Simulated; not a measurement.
**Notes on ThTe**

```yaml
crystal:
  lattice:
    - [3.84103, 0.00000, 0.00000]
    - [0.00000, 3.84103, 0.00000]
    - [0.00000, 0.00000, 3.84103]
  atoms:
    - { symbol: Th, position: [0.00000, 0.00000, 0.00000] }
    - { symbol: Te, position: [0.50000, 0.50000, 0.50000] }
```

Method: PBE, no spin polarisation; PAW, plane waves to 420 eV, 7×7×7 Γ-centred mesh, tetrahedron occupations, atoms fixed.

**Formation energy.** -1.09 eV an atom against the elements' usual phases (free molecules for gases, crystals otherwise, with no correction for O₂ or N₂), so it is bound against them; other compounds may still compete. Relaxing would lower it.
**Electronic structure.** It is a metal, with about 0.87 states/eV a cell as the mean within 0.25 eV of the Fermi level, mostly Th d (47 %), Th f (31 %) and Th s (14 %).
**Stress.** The pressure is 0.8 GPa (compression positive), so with the atoms held at these fractions the cell would first expand.
**Contacts.** Th–Te at 3.33 Å: least valence density 0.19 e/Å³ and ELF 0.18 there. Th–Th at 3.84 Å: least valence density 0.15 e/Å³ and ELF 0.41 there. Te–Te at 3.84 Å: least valence density 0.10 e/Å³ and ELF 0.14 there. These are pseudo-fields; inside the PAW spheres they differ from the all-electron ones.
**Charges.** Bader charges in e: Th +1.12, Te -1.12. In the mean Th gives up most and Te takes most.

Origin: a database entry at a rescaled volume. Caveats: empty levels are not fully converged; forces and stress under tetrahedra may miss the slope of the energy.

The run behind this (2 atoms in its input) needed 21 s on one thread (processor not recorded). The program was a development build.
